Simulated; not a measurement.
# Ti2Te2P (R-3m): relaxation of cell and atoms with PBEsol

Aim: the relaxation of cell and atoms of Ti2Te2P with PBEsol.

Program: an electronic-structure code. These are calculated values, not measurements. Logs are shortened: lines on timing, memory, paths and dates and some standing lists are left out, and cuts for length are marked.

## 1. Starting point

Symmetry: R-3m, No. 166, trigonal system. Conventional cell: a = 3.650 Å, b = 3.650 Å, c = 29.833 Å, α = 90.00°, β = 90.00°, γ = 120.00°. Around Te (site symmetry 3m) lie 3 Ti at 2.78 Å. Around Ti (site symmetry 3m) lie 3 P at 2.49 Å and 3 Te at 2.78 Å. P (site symmetry -3m) is surrounded by 6 Ti at 2.49 Å.

The cell is a database's computed one.

## 2. Relaxation of cell and atoms, PBEsol

input.yaml reads:

```yaml
crystal:
  lattice:
    - [1.8251794314, 1.053767836, 9.9444565052]
    - [-1.8251794314, 1.053767836, 9.9444565052]
    - [0.0, -2.107535672, 9.9444565052]
  atoms:
    - { symbol: Te, position: [0.77174725, 0.77174725, 0.77174725] }
    - { symbol: Te, position: [0.22825275, 0.22825275, 0.22825275] }
    - { symbol: Ti, position: [0.37783737, 0.37783737, 0.37783737] }
    - { symbol: Ti, position: [0.62216263, 0.62216263, 0.62216263] }
    - { symbol: P, position: [0.0, 0.0, 0.0] }
hamiltonian:
  xc: pbesol
  pseudopotentials: { kind: paw }
kpoints:
  mp_grid: { grid: [8, 8, 8] }
scf:
  occupations: { method: fermi_dirac, width: 0.05 }
output:
  forces: true
  stress: true
  eigenvalues: true
  write_density: true
  write_potential: true
  elf: true
  volumetric_format: npy
relax:
  f_tol: 0.01
  max_steps: 40
  cell: { stress_tol: 0.05 }
```

Potentials or basis: built-in PAW.

On the command line:

```bash
> dft run input.yaml --threads 2 --pin off --max-ram 5632MiB --backend cpu --events-out ev --progress --plain --runs-dir out
```

Output:

```text
Warning: RAYON_NUM_THREADS=2 ignored (pool sized by the plan → 2); use --threads N
basis.fft_grid_basis auto: the FFT boxes are laid along the combinations [[1, -1, 0], [0, 1, 0], [0, -1, 1]] of the cell's own vectors, 3.650, 10.165 and 3.650 Å long. The dense box has 25×72×25 points. Along the cell's own vectors, as sized, it would have 72×72×72, 8.29 times as many. Of the 12 symmetry operations that the crystal satisfies within crystal.symmetry.tolerance (time reversal apart; of a slab, those that keep its plane) the dense box along the cell's own vectors carries 12, and the one as laid loses 8 of those. basis.fft_grid_basis: typed keeps the cell's own vectors: state it where this run's energies or levels are differenced outside the engine with another run's, or held beside a run that keeps those vectors. Those combinations have planes normal to reciprocal vector 3, as the cell's own vectors have. Each planar average written beside output.write_density, output.write_potential has a row for each plane of the box: 25. The volumetric files lie along those combinations, not along the cell's own vectors: a cube or XSF file states them, and fields.json those of NumPy files.
Engine: dft, aarch64-unknown-linux-gnu
Pseudopotentials: kind: paw
Pseudopotential: Te, paw, valence charge 16, recommended cutoff 420 eV (normal), Te.paw
Pseudopotential: Ti, paw, valence charge 12, recommended cutoff 420 eV (normal), Ti.paw
Pseudopotential: P, paw, valence charge 5, recommended cutoff 420 eV (normal), P.paw
Functional definition: PBEsol
  exchange = pbesol_x
  correlation = pbesol_c
Crystal: 5 atoms, lattice volume = 114.758 Å³
Basis set: ecut = 420 eV, 2205 PW (Γ), FFT grids on a1−a2, a2, −a2+a3, exchange–correlation on 50×144×50 points (8 copies of the dense FFT grid, shifted against one another)
Bands: 37, of which v1, the nominal top of the filled ones, is band 31 counted from 1 (30 counted from 0)
Symmetry: 12 space group operations
Space group: R-3m (ITA 166), of the structure as read, at distance tolerance 4.9e-5 Å
k-points: 65 of 512
Non-local potential: Te, projectors of the file, l = 0: 2, l = 1: 2, l = 2: 2, l = 3: 2
Non-local potential: Ti, projectors of the file, l = 0: 3, l = 1: 2, l = 2: 3, l = 3: 1
Non-local potential: P, projectors of the file, l = 0: 2, l = 1: 2, l = 2: 2
PAW form: soft (Blöchl's): semilocal exchange-correlation on the pseudo side does not see the compensation charge
PAW frozen core: Te, regenerated for the run's functional, and the local potential with it (the file was generated under x = pbe(κ = 0.804, μ = 0.2195149727645171), c = pbe(β = 0.06672455060314922))
PAW frozen core: Ti, regenerated for the run's functional, and the local potential with it (the file was generated under x = pbe(κ = 0.804, μ = 0.2195149727645171), c = pbe(β = 0.06672455060314922))
PAW frozen core: P, regenerated for the run's functional, and the local potential with it (the file was generated under x = pbe(κ = 0.804, μ = 0.2195149727645171), c = pbe(β = 0.06672455060314922))
PAW one-centre angular grid: Te, 590 points (default); XC on 64 Gauss nodes
PAW one-centre angular grid: Ti, 590 points (default); XC on 64 Gauss nodes
PAW one-centre angular grid: P, 110 points (default); XC on 64 Gauss nodes
Initial density: superposition of atomic densities (neutral atoms: chi_scale 0, normalization atom), corrected by the library's trained network
Initial wavefunctions: pseudopotential atomic-orbital guess
Functional: x = pbesol(κ = 0.804, μ = 0.12345679012345678), c = pbesol(β = 0.046)
SCF iter   1: F=—  HF=-19495.634667 eV  |F-HF|=—  |Δ(HF+E_count)|=         —  Δρ=4.56e-3  dr2=3.01e-2  ethr=1.77e-3  ⟨swp⟩=8.1  Hψ=10404  notcnv=0
preconditioner: auto → LDOS  [metal: Δε(μ)=0.017 eV  Ē_g=6.043 eV  σ=0.050 eV  W_gap=0.09  n_scr=30 (ndim 8)  ℏωp=17.3 eV  f_vac=0.034  D(μ)=2.83/eV (n_scr^D=18)  β→1.0]
SCF iter   2: F=—  HF=-19495.628892 eV  |F-HF|=—  |Δ(HF+E_count)|=   5.78e-3  Δρ=3.10e-3  dr2=1.39e-2  ethr=4.94e-5  ⟨swp⟩=3.0  Hψ=5814  notcnv=0  defer=9
SCF iter   3: F=—  HF=-19495.625116 eV  |F-HF|=—  |Δ(HF+E_count)|=   3.78e-3  Δρ=6.47e-4  dr2=6.02e-4  ethr=2.27e-5  ⟨swp⟩=2.0  Hψ=4662  notcnv=0  defer=9
SCF iter   4: F=—  HF=-19495.624940 eV  |F-HF|=—  |Δ(HF+E_count)|=   1.76e-4  Δρ=1.20e-4  dr2=1.71e-5  ethr=9.87e-7  ⟨swp⟩=2.7  Hψ=4357  notcnv=0  defer=9
SCF iter   5: F=—  HF=-19495.624966 eV  |F-HF|=—  |Δ(HF+E_count)|=   2.61e-5  Δρ=2.62e-5  dr2=1.05e-6  ethr=2.80e-8  ⟨swp⟩=3.1  Hψ=4462  notcnv=0  defer=9
SCF iter   6: F=-19495.624967 eV  HF=-19495.624967 eV  |F-HF|=4.87e-9  |Δ(HF+E_count)|=   2.37e-7  Δρ=6.10e-6  dr2=3.79e-8  ethr=1.64e-10  ⟨swp⟩=12.4  Hψ=16995  notcnv=0
[... 67 lines left out ...]
Initial wavefunctions: pseudopotential atomic-orbital guess (no wavefunctions were taken with the density)
iter 1 solved again at ethr=1.92e-7 eV; its pass at ethr=3.10e-3 eV (dr2=1.17e-4 eV) is discarded
SCF iter   1: F=—  HF=-19495.703250 eV  |F-HF|=—  |Δ(HF+E_count)|=         —  Δρ=8.08e-5  dr2=9.71e-7  ethr=1.92e-7  ⟨swp⟩=3.9  Hψ=16407  notcnv=0
preconditioner: auto → Kerker (q_TF=auto, 2.492 Å⁻¹)  [metal: Δε(μ)=0.075 eV  Ē_g=6.251 eV  σ=0.050 eV  W_gap=0.35  n_scr=30 (ndim 8)  ℏωp=18.1 eV  f_vac=0.006  D(μ)=2.52/eV (n_scr^D=18)]
SCF iter   2: F=—  HF=-19495.703255 eV  |F-HF|=—  |Δ(HF+E_count)|=   4.97e-6  Δρ=4.18e-5  dr2=2.80e-7  ethr=1.59e-9  ⟨swp⟩=2.1  Hψ=4263  notcnv=0
SCF iter   3: F=—  HF=-19495.703256 eV  |F-HF|=—  |Δ(HF+E_count)|=   2.95e-7  Δρ=8.45e-6  dr2=3.33e-8  ethr=4.59e-10  ⟨swp⟩=2.0  Hψ=3768  notcnv=0
SCF iter   4: F=—  HF=-19495.703256 eV  |F-HF|=—  |Δ(HF+E_count)|=   5.86e-9  Δρ=1.04e-6  dr2=5.19e-9  ethr=5.46e-11  ⟨swp⟩=2.0  Hψ=3231  notcnv=0
SCF iter   5: F=—  HF=-19495.703256 eV  |F-HF|=—  |Δ(HF+E_count)|=  3.93e-10  Δρ=4.17e-7  dr2=1.09e-9  ethr=8.50e-12  ⟨swp⟩=2.0  Hψ=2978  notcnv=0
SCF iter   6: F=—  HF=-19495.703256 eV  |F-HF|=—  |Δ(HF+E_count)|=  4.73e-11  Δρ=1.82e-7  dr2=9.32e-11  ethr=1.78e-12  ⟨swp⟩=2.0  Hψ=2991  notcnv=0
SCF iter   7: F=-19495.703256 eV  HF=-19495.703256 eV  |F-HF|=7.28e-12  |Δ(HF+E_count)|=  1.09e-11  Δρ=4.70e-8  dr2=3.97e-12  ethr=1.00e-12  ⟨swp⟩=7.6  Hψ=11304  notcnv=0
SCF 7 converged in 7 iterations: F = -19495.703256 eV  dr2 = 3.97e-12
relax step   7: F+E_penalty+E_count = -19495.70325574 eV  Δ(F+E_penalty+E_count) = +1.385e-3 eV  max|allowed force component| = 6.528e-3 eV/Å  Δτ_max = 0.0000 Å  P = +0.000 GPa  Ω = 105.127 Å³  stress off target by 4.39e-3 GPa  SCF on the basis re-selected at this cell (its energy is not comparable with the rows above)  (7 SCF iters)
basis re-selected at this cell: Δ(F+E_penalty+E_count) = +1.385e-3 eV, ΔP = -0.002 GPa vs the last step (what re-selecting the basis moved, of the pressure what is left beyond the Pulay correction that the steps carried, after the strain that the cell walked since its last selection, with what the two solves' SCF thresholds leave and, on support functions, any second-order correction that the steps lacked; it is no measure of the basis error at this ecutwfc). This SCF's stress stands 4.39e-3 GPa from its target on what of the cell is left free (relax.cell.stress_tol is 5.00e-2 GPa) and its largest allowed force component is 6.53e-3 eV/Å (relax.f_tol is 1.00e-2 eV/Å): within both
SCF converged after 7 iterations
Free energy (F): -19495.703256 eV
Harris-Foulkes:  -19495.703256 eV  (|F-HF|=7.28e-12)
Internal energy: -19495.682537 eV  (E = F + TS)
E sigma→0 (E₀):  -19495.692897 eV
Entropy (-TS):   -0.020718 eV (-4.144 meV/atom)
Fermi energy:    11.623427 eV
--- Per-component energies (eV) ---
  E_band       = -763.473932
  E_kinetic    = 983.224589
  E_local      = -4211.823652  (includes V_loc(G=0)·N_el)
  E_nonlocal   = -562.486612
  E_hartree    = 2327.702522
  E_xc         = -505.573567
  E_vxc        = -517.906971  (∫ρ·V_xc dr)
  E_paw        = -11769.187161  (= ΣΔE_a)
  E_vpaw       = -1109.886105  (= ΣTr[D̂ρ^β])
  E_aug_tail   = -0.000181  (compensation charges beyond the density's cutoff)
  E_ewald      = -5758.612971
  E_core_change = 1.074495  (= ΣΔE_core)
  E_smearing   = -0.020718  (= −TS)
  E_closure    = -0.000000  (closes the sum)
  Σ components = -19495.703256   (vs F -19495.703256, Δ=0.00e0)
--- Forces (eV/Å), atoms counted from 1 ---
  atom   1  Te     0.00000000     0.00000000     0.00234284
  atom   2  Te    -0.00000000    -0.00000000    -0.00234284
  atom   3  Ti     0.00000000    -0.00000000    -0.00652792
  atom   4  Ti    -0.00000000     0.00000000     0.00652792
  atom   5  P     -0.00000000    -0.00000000     0.00000000
  max |Σ_I F_I| component: 8.67e-19 eV/Å
--- Stress (GPa, compression-positive) ---
       -0.001609       0.000000      -0.000000
        0.000000      -0.001609       0.000000
       -0.000000       0.000000       0.004388
  P = ⅓ Tr σ = 0.0004 GPa (0.004 kbar)
--- Band table (eV; the first three rows and the last of 65) ---
  k-point 0: bands = ["-45.2393", "-45.2267", "-24.8366", "-24.8366", "-24.8358", "-24.8358", "-24.8035", "-24.8035", "-24.8017", "-24.8017", "-24.7930", "-24.7913", "-21.6665", "-21.6092", "-21.6092", "-21.5921", "-21.5921", "-21.5645", "-1.1484", "-0.2217", "0.4376", "6.5829", "7.5468", "8.7655", "8.7655", "10.8868", "10.8868", "11.5167", "11.5167", "11.6694", "11.8365", "12.7678", "12.7678", "13.1994", "13.1994", "13.7516", "14.2158"]
  k-point 1: bands = ["-45.2380", "-45.2262", "-24.8367", "-24.8360", "-24.8343", "-24.8334", "-24.8045", "-24.8038", "-24.8028", "-24.8018", "-24.7916", "-24.7902", "-21.6621", "-21.6240", "-21.6132", "-21.6021", "-21.5934", "-21.5619", "-0.9372", "-0.0599", "0.5571", "6.7461", "7.4596", "8.7151", "8.7797", "10.1597", "10.9086", "10.9126", "11.2831", "11.4542", "11.7183", "12.5304", "12.5503", "12.9861", "13.4152", "13.8920", "14.1072"]
  k-point 2: bands = ["-45.2347", "-45.2253", "-24.8373", "-24.8365", "-24.8290", "-24.8278", "-24.8069", "-24.8052", "-24.8045", "-24.8020", "-24.7883", "-24.7872", "-21.6630", "-21.6518", "-21.6223", "-21.6172", "-21.5970", "-21.5606", "-0.3407", "0.3660", "0.8746", "6.9251", "7.3105", "8.4240", "8.7693", "9.1253", "9.4502", "10.3384", "10.7702", "11.0403", "11.2707", "12.4401", "12.5795", "13.1273", "13.6947", "13.7587", "13.9599"]
  k-point 64: bands = ["-45.2393", "-45.2267", "-24.8366", "-24.8366", "-24.8358", "-24.8358", "-24.8035", "-24.8035", "-24.8017", "-24.8017", "-24.7930", "-24.7913", "-21.6665", "-21.6092", "-21.6092", "-21.5921", "-21.5921", "-21.5645", "-0.8398", "-0.8060", "0.8029", "5.7726", "8.7606", "8.7606", "9.4941", "9.7983", "10.9326", "10.9326", "11.5152", "11.5152", "12.2184", "12.7461", "12.7461", "13.0067", "13.0067", "13.7357", "14.5015"]
--- Relaxed structure (6 steps of the walk, 6 accepted, 1 SCFs on fresh bases) ---
  F+E_penalty+E_count = -19495.70325574 eV   max|allowed force component| = 6.528e-3 eV/Å   (the final SCF, on the basis selected at the relaxed cell)
  cell:  # Å, volume = 105.1266 Å³
    - [1.7984169665344434, 1.0383165197438509, 9.382985244486308]
    - [-1.7984169665344434, 1.0383165197438509, 9.382985244486308]
    - [1.0744793130672184e-33, -2.0766330394877017, 9.382985244486308]
  atoms:
    - { symbol: Te, position: [0.7773698523969076, 0.7773698523969076, 0.7773698523969076] }
    - { symbol: Te, position: [0.22263014760309224, 0.22263014760309224, 0.22263014760309224] }
    - { symbol: Ti, position: [0.3797539727978358, 0.3797539727978358, 0.3797539727978358] }
    - { symbol: Ti, position: [0.6202460272021643, 0.6202460272021643, 0.6202460272021643] }
    - { symbol: P, position: [-4.419178467430512e-19, -4.419178467430509e-19, -4.419178467430512e-19] }
```

Run time: 66 s. Hardware: 2 threads of Arm Neoverse V2, shared host; peak memory 0.55 GiB.

Results:

* Free energy: -19495.7033 eV
* Relaxed volume: 21.03 Å³/atom
* Relaxed cell: a = 9.610 Å, b = 9.610 Å, c = 9.610 Å, α = 21.57°, β = 21.57°, γ = 21.57°
* Space group after relaxing (to 0.05 Å): R-3m (No. 166)
* Energy gained by relaxing: 15.7 meV/atom
* Ionic steps: 7
* Pressure after relaxing: 0.0 GPa
* Largest force after relaxing: 0.007 eV/Å
* Band gap on the k mesh: none (metal or under the smearing width)

Forces on the atoms (eV/Å):
```
Te   0.000  0.000  0.002
Te   0.000  0.000 -0.002
Ti   0.000  0.000 -0.007
Ti   0.000  0.000  0.007
P    0.000  0.000  0.000
```

Step by step:
```csv
step,energy change (eV),largest force (eV/Å),volume (Å³)
1,0.0000,0.2403,114.76
2,-0.0428,0.1618,104.29
3,-0.0694,0.1824,107.48
4,-0.0775,0.0287,106.31
5,-0.0795,0.0398,104.97
6,-0.0797,0.0065,105.13
7,-0.0783,0.0065,105.13
```

Final structure:
```
Te Ti P
1.0
     1.79842    1.03832    9.38299
    -1.79842    1.03832    9.38299
     0.00000   -2.07663    9.38299
Te Ti P
2 2 1
Direct
  0.77737 0.77737 0.77737
  0.22263 0.22263 0.22263
  0.37975 0.37975 0.37975
  0.62025 0.62025 0.62025
  0.00000 0.00000 0.00000
```

Caveat: the plane-wave basis is chosen anew once the cell has moved, so the energies of steps on either side of that aren't comparable; the PAW data sets come from PBE, with cores solved anew for the run's functional, which leaves a small shift of forces and pressure. Spin-orbit coupling is left out, which matters for the levels of Te.

## 3. For comparison

An earlier run on the cell as given: functional PBEsol; potentials or basis built-in PAW; cutoff 420 eV (not typed: the program's choice for these potentials); k mesh 8 × 8 × 8; occupations fermi-dirac, width 0.05 eV; no spin polarisation.

- Pressure: -3.2 GPa
- Largest force: 0.240 eV/Å
- Band gap on the k mesh: none (metal or under the smearing width)
